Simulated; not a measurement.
RbAu (Pm-3m) from a database structure, relaxed with r2SCAN, was run in a PAW code under altered settings. All numbers are computed, without spin polarisation but where a row says otherwise.

```
Rb Au
1.0
     4.09970    0.00000    0.00000
     0.00000    4.09970    0.00000
     0.00000    0.00000    4.09970
Rb Au
1 1
Cartesian
  2.0499 2.0499 2.0499
  0.0000 0.0000 0.0000
```

The base run's other keys:
```yaml
kpoints:
  mp_grid: { grid: [4, 4, 4] }
hamiltonian:
  xc: hse06
scf:
  occupations: { method: fixed }
  n_extra_bands: 4
```

It takes 14 iterations with 1357 plane waves at 420 eV and 10 k points, and leaves a mean stress of +1.22 GPa. The gap over this mesh is 0.339 eV. It ran on 4 threads of Arm Neoverse V2, with other jobs on the host.

Outcomes, with energy and stress as changes against the base:

| setting | outcome | ΔF (meV/atom) | Δ mean stress (GPa) | gap on the mesh (eV) | iterations | wall time |
| --- | --- | --- | --- | --- | --- | --- |
| PBE hybrid, exx coeff 0.15, omega 0.1 1/Å | converged | – | 0.0 | 0.432 | 12 | 6.5 s |
| PBE hybrid, exx coeff 0.2, omega 0.5 1/Å | converged | – | 0.0 | 0.160 | 12 | 6.8 s |
| PBE hybrid, exx coeff 0.5, omega 0.1 1/Å | converged | – | 0.0 | 0.941 | 19 | 7.9 s |
| scf.n_extra_bands: 0 | converged | 0.0 | 0.0 | 0.339 | 14 | 6.5 s |

A dash marks a value that wasn't obtained or can't be compared. Stress is positive in compression. The base took 6.8 s.

- PBE hybrid, exx coeff 0.15, omega 0.1 1/Å. That is 15 % exact exchange, screened with ω = 0.1 1/Å, against HSE06's 25 % screened at 0.208 1/Å. The mean stress moves by 0.0 GPa and the gap on the mesh by +0.093 eV (to 0.432). Totals of different functionals aren't comparable. The program warns that on this mesh the truncation of the exchange isn't bounded, so part of the change can be an error of the mesh.
- PBE hybrid, exx coeff 0.2, omega 0.5 1/Å. That is 20 % exact exchange, screened with ω = 0.5 1/Å, against HSE06's 25 % screened at 0.208 1/Å. The mean stress moves by 0.0 GPa and the gap on the mesh by -0.178 eV (to 0.160). Totals of different functionals aren't comparable.
- PBE hybrid, exx coeff 0.5, omega 0.1 1/Å. That is 50 % exact exchange, screened with ω = 0.1 1/Å, against HSE06's 25 % screened at 0.208 1/Å. The mean stress moves by 0.0 GPa and the gap on the mesh by +0.602 eV (to 0.941). Totals of different functionals aren't comparable. The program warns that on this mesh the truncation of the exchange isn't bounded, so part of the change can be an error of the mesh.

Within 1 meV an atom, 0.1 GPa and 0.005 eV of the base stay: scf.n_extra_bands: 0.

No spin-orbit coupling is included; it can move band edges with weight on the heavy atoms by tenths of an eV.

The program warns that its thresholds are loose for a hybrid's stress.

The meshes of the hybrids are coarse, so their gaps aren't converged to the digits shown.
